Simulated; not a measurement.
## Structure search for Dy₃AlC

Level of theory: DFT PBE, scalar-relativistic, plane waves, PAW, and for the lanthanide a 4f-in-core norm-conserving potential. All cells share a 630 eV cutoff and Γ-centred k meshes spaced at most about 0.3 Å⁻¹ (about 0.25 or finer for metals, 2π included). No spin polarisation.

Energies over the elements count from the elements' standard structures at the same level, with no fitted energy shifts.

Temperature and zero-point effects are left out. Larger cells and other orderings weren't all tried, so the list isn't exhaustive. The reference form of C is held partly by dispersion forces, which this level lacks.

Invented guesses and database cells were relaxed alike, and ends that match in structure were merged. ΔE counts from the first row. Coordination counts Al or Dy atoms around C (for each partner element, those within 1.25 times its shortest distance or 1.15 times the sum of covalent radii, where it is the nearest in units of that sum or under 1.3). The ends were matched against large subsets of the Crystallography Open Database and the Materials Project, so a missing match doesn't prove that a structure is unreported.

```tsv
#	reached from	type and space group	atoms	Å³/atom	coordination	ΔE (meV/atom)	gap on mesh (eV)	in databases
1	a Materials Project cell	antiperovskite, Pm-3m (No. 221)	5	23.2	C 6	0	0.00	Materials Project
2	random cell	P4/mmm (No. 123)	5	22.1	C 6	98	0.00	no match
3	random cell	Amm2 (No. 38)	5	22.2	C 7	325	0.00	no match
```

The lowest: Space group Pm-3m (No. 221), cubic, a = 4.874 Å. Dy is surrounded by 2 C at 2.44 Å, 4 Al at 3.45 Å and 8 Dy at 3.45 Å; Al is surrounded by 12 Dy at 3.45 Å; around C lie 6 Dy at 2.44 Å. Its energy over the elements is −0.39 eV/atom. Whether it is stable depends on the other phases of the system, which aren't compared here. Materials Project cells can be hypothetical, and an observed structure of this formula, if there is one, may be missing.

```cif
data_structure
_symmetry_space_group_name_H-M 'P 1'
_symmetry_Int_Tables_number 1
_cell_length_a 4.8740
_cell_length_b 4.8740
_cell_length_c 4.8740
_cell_angle_alpha 90.000
_cell_angle_beta 90.000
_cell_angle_gamma 90.000
_cell_volume 115.79
loop_
_atom_site_label
_atom_site_type_symbol
_atom_site_fract_x
_atom_site_fract_y
_atom_site_fract_z
_atom_site_occupancy
Dy1 Dy 0.00000 0.50000 0.50000 1
Dy2 Dy 0.50000 0.00000 0.50000 1
Dy3 Dy 0.50000 0.50000 0.00000 1
Al1 Al 0.00000 0.00000 0.00000 1
C1 C 0.50000 0.50000 0.50000 1
```

The second: Space group P4/mmm (No. 123), tetragonal, a = 3.611 Å, c = 8.469 Å. Dy on a site of symmetry 4/mmm has 4 C at 2.55 Å and 12 Dy at 3.53–3.61 Å; Dy on a site of symmetry 4mm has 1 C at 2.43 Å, 4 Al at 3.13 Å and 9 Dy at 3.53–3.61 Å; Al is surrounded by 8 Dy at 3.13 Å and 4 Al at 3.61 Å; C has 6 Dy at 2.43–2.55 Å. Counting Al or Dy atoms around C, the first and the second both have C 6. Cells relaxed within their symmetry can be saddle points.

Space group P4/mmm (No. 123). a = 3.611 Å, b = 3.611 Å, c = 8.469 Å, α = 90.00°, β = 90.00°, γ = 90.00°
```
atom  site  symmetry       x       y       z
  Dy    1d     4/mmm  0.5000  0.5000  0.5000
  Dy    2g       4mm  0.0000  0.0000  0.2129
  Al    1c     4/mmm  0.5000  0.5000  0.0000
   C    1b     4/mmm  0.0000  0.0000  0.5000
```

Some types were kept out of the candidates beforehand, so the set may lack a known form.

The lanthanide is trivalent by construction, without f bands, f moments or other valences. The reference runs of the other elements, and any phases without the lanthanide, used 420 eV, which shifts energies against them by under 10 meV/atom. The lanthanide's reference is the lowest of its hcp, dhcp and fcc cells.
